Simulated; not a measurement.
A (001) slab of Hf$_{2}$S (P6_3/mmc (No. 194)), 9 planes, outer planes Hf (top) and Hf (bottom), with 9 atoms (Hf6S3) in a surface cell of A = 9.942 Å², as cut from the bulk:

```xyz
9
Lattice="3.3882 0.0000 0.0000 -1.6941 2.9342 0.0000 0.0000 0.0000 30.3323" Properties=species:S:1:pos:R:3 pbc="T T T"
Hf    0.0000    1.9562    7.5000
S     0.0000    0.0000    9.2636
Hf    0.0000    1.9562   11.0272
Hf    1.6941    0.9781   13.4025
S     0.0000    0.0000   15.1661
Hf    1.6941    0.9781   16.9298
Hf    0.0000    1.9562   19.3050
S     0.0000    0.0000   21.0687
Hf    0.0000    1.9562   22.8323
```

Level of theory: DFT PBE, scalar-relativistic, plane waves, PAW. Plane waves to 420 eV, a k mesh through Γ of 12×12×1 on the computed 9-atom cell and Gaussian smearing (0.10 eV); no spin polarisation. The cell repeats along c with a dipole correction in the vacuum.

Against the same 9 atoms in the bulk, the slab as cut lies 2.905 eV higher and the relaxed slab 2.883 eV higher.

Q: Work out the surface energy before and after relaxation.

A: The slab has two faces, so γ = (E_slab − N·E_bulk)/(2A), the mean of both. As cut: 2.905/(2 × 9.942) = 0.1461 eV/Å², and 1 eV/Å² = 16.02 J/m², so γ = 2.34 J/m². Relaxed: 2.883/(2 × 9.942) = 0.1450 eV/Å² = 2.32 J/m². Relaxation recovers 0.8 % of the cost of cutting.

Q: What is the ideal work of this cut, per area?

A: Griffith's ideal work is 2γ: 4.68 J/m² if the new faces stay rigid, 4.65 J/m² if they relax. Other cuts parallel to this plane can cost less. One thickness was run, 9 planes, so γ can still shift with it.

Wall time of the runs, where recorded: PBE single point (2 runs, 6 to 9 atoms), 63 to 83 s each; PBE cell relaxation (6 atoms), 4.1 min; PBE relaxation (9 atoms), 5 min. They ran on one thread of various Arm Neoverse and Intel Xeon processors. Launch command: `dft run input.yaml --threads 1 --pin off --max-ram 2560MiB --backend cpu --events-out ev --progress --plain --runs-dir out`. This isn't a like-for-like benchmark. The hosts were shared, and the program was a development build.
